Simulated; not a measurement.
**All-electron card of BaHI**

```xyz
6
Lattice="4.7758 0.0000 0.0000 0.0000 4.7758 0.0000 0.0000 0.0000 7.8002" Properties=species:S:1:pos:R:3 pbc="T T T"
Ba    2.3879    0.0000    6.4500
Ba    0.0000    2.3879    1.3503
H     2.3879    2.3879    0.0000
H     0.0000    0.0000    0.0000
I     0.0000    2.3879    5.1448
I     2.3879    0.0000    2.6555
```

Atom numbers follow the list: Ba1, Ba2, H3, H4, I5, I6.

The conventional cell has a = 4.776 Å, b = 4.776 Å, c = 7.800 Å, α = 90.00°, β = 90.00°, γ = 90.00°. Ba (atom 1) has 4 H at 2.74 Å as nearest neighbours. H (atom 3) is surrounded by 4 Ba at 2.74 Å. Around I (atom 5) lie 4 H at 3.57 Å and 6 Ba at 3.62 to 4.01 Å.

Structure from Materials Project entry mp-23862 (possibly hypothetical), not relaxed further.

No spin–orbit coupling, which matters for the heavy atoms here.

Levels of theory: DFT, PBE, all-electron LAPW, scalar-relativistic; DFT, PBE, PAW with the program's default frozen-core files, scalar-relativistic; DFT, PBE, all-electron PAW with datasets made for the crystal, scalar-relativistic.

For LAPW: a Γ-centred 4×4×3 k mesh, Fermi–Dirac smearing of 0.02 eV, basis error target 1 meV/atom, no spin polarisation. PAW takes a cutoff of 420 eV at this cell. The crystal-made all-electron datasets (AE datasets) take a cutoff of 220 eV at this cell. The runs share mesh, smearing and spin set-up. Values come from LAPW unless marked.

No spin–orbit coupling: at heavy atoms the gradients can be off by tens of per cent for that reason.

| Quantity | Value |
| --- | --- |
| Pressure at this cell | -2.5 kbar |
| Band gap | 2.81 eV, direct at Z (0, 0, 0.5) |
| Stress xx, yy, zz (compression positive) | -0.37, -0.37, -0.02 GPa |
| Largest force | 0.00113 Ha/bohr on Ba1 |
| Löwdin charges (with 0.52 e of the cell spilling out of the atomic basis, so their sizes and signs hang on that basis) | Ba1 1.60, H3 -0.68, I5 -0.65 e |
| Bader charges (from the PAW run) | Ba1 +1.43, H3 -0.69, I5 -0.74 e |
| Field gradients Vzz (crystal-made datasets) | Ba1 4.24 (η = 0.00), H3 -0.05 (η = 0.00), I5 1.10 (η = 0.00) in 10²¹ V/m² |
| Volume per atom | 29.65 Å³ |

Run times: 3 timed runs behind this (inputs of 6 atoms) took 77 s to 1.8 min of wall time each, on 2 threads of Intel Xeon at 2.5 GHz (Skylake/Cascade Lake). Launch command: `dft run input.yaml --threads 2 --pin off --max-ram 6144MiB --backend cpu --events-out ev --progress --plain --runs-dir out`. The hosts were shared with other jobs. The program was a development build.
